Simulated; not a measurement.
# LiZn: further runs on the relaxed cell

The task here is to estimate one member of a computed series from the others.

Program: an electronic-structure code. Level of theory: DFT PBEsol, scalar-relativistic, plane waves, PAW. These are calculated values, not measurements.

1 further run of the same task is left out (set aside as unsound or not needed).

### The starting structure

The structure is cubic, space group Fd-3m (No. 227). The conventional cell has a = 6.055 Å, b = 6.055 Å, c = 6.055 Å, α = 90.00°, β = 90.00°, γ = 90.00°. Li (site symmetry -43m) is surrounded by 4 Li at 2.62 Å and 4 Zn at 2.62 Å. Around Zn (site symmetry -43m) lie 4 Li at 2.62 Å and 4 Zn at 2.62 Å.

As a file:

```xyz
4
Lattice="0.0000 3.0275 3.0275 3.0275 0.0000 3.0275 3.0275 3.0275 0.0000" Properties=species:S:1:pos:R:3 pbc="T T T"
Li    3.0275    3.0275    3.0275
Li    4.5412    4.5412    4.5412
Zn    0.0000    0.0000    0.0000
Zn    1.5137    1.5137    1.5137
```

This cell was relaxed beforehand with the same method: volume 13.87 Å³/atom, gap on the mesh none (metal).

Set-up of the first run:

File input.yaml:

```yaml
crystal:
  lattice:
    - [0.0, 3.0274540455, 3.0274540455]
    - [3.0274540455, 0.0, 3.0274540455]
    - [3.0274540455, 3.0274540455, 0.0]
  atoms:
    - { symbol: Li, position: [0.5, 0.5, 0.5] }
    - { symbol: Li, position: [0.75, 0.75, 0.75] }
    - { symbol: Zn, position: [0.0, 0.0, 0.0] }
    - { symbol: Zn, position: [0.25, 0.25, 0.25] }
basis:
  ecutwfc: 420
kpoints:
  mp_grid: { grid: [12, 12, 12] }
  band_path:
    path:
      - [[0.0, 0.0, 0.0], [0.5, 0.0, 0.5], [0.625, 0.25, 0.625]]
      - [[0.375, 0.375, 0.75], [0.0, 0.0, 0.0], [0.5, 0.5, 0.5], [0.5, 0.25, 0.75], [0.5, 0.0, 0.5]]
    npoints: 14
hamiltonian:
  xc: pbesol
scf:
  occupations: { method: gaussian, width: 0.1 }
  n_extra_bands: 10
output:
  forces: true
  stress: true
  eigenvalues: true
  populations: true
  dos: { projected: true, de: 0.02, nscf_kmesh: { grid: [18, 18, 18] } }
  bader: true
  write_density: true
  write_potential: true
  elf: true
  volumetric_format: npy
```

Started as:

```console
dft run input.yaml --threads 1 --pin off --max-ram 2560MiB --backend cpu --events-out ev --progress --plain --runs-dir out
```

Among the steps run: Bands, states and charges; Point at V/V0 = 0.97; Volume × 1.03; Point at V/V0 = 0.94; Volume × 1.06.

One table of the session follows, with a row left open; its other results are not shown here.

It belongs to the step «Equation of state». 

```
volume (Å³/atom)  energy above the lowest point (meV/atom)  pressure (GPa)
          13.042                                       8.3            3.39
          13.458                                         ?               ?
          13.874                                       0.0           -0.01
          14.290                                       1.8           -1.33
          14.706                                       6.8           -2.45
```

**Question.** Estimate the row for volume (Å³/atom) = 13.458.

Worked estimate for «energy above the lowest point (meV/atom)». A straight line through the neighbours (13.042, 8.3) and (13.874, 0.0) gives 8.3 + (0.0 − 8.3) × (13.458 − 13.042) / (13.874 − 13.042) = 4.2; a parabola fitted to 3 rows on both sides gives 2.2.

The run gave: energy above the lowest point (meV/atom): 1.9; pressure (GPa): 1.55. In «energy above the lowest point (meV/atom)» the line misses by +2.3 and the parabola by +0.3.

Wall-clock times with 4 atoms in the input, where recorded: PBEsol single point (5 runs), 4.3 to 51 s each; PBEsol cell relaxation, 33 s. They ran on one thread of Arm Neoverse V1. The times give a sense of scale, and aren't a controlled comparison. The hosts were shared, so the times are rough. The program was a development build.
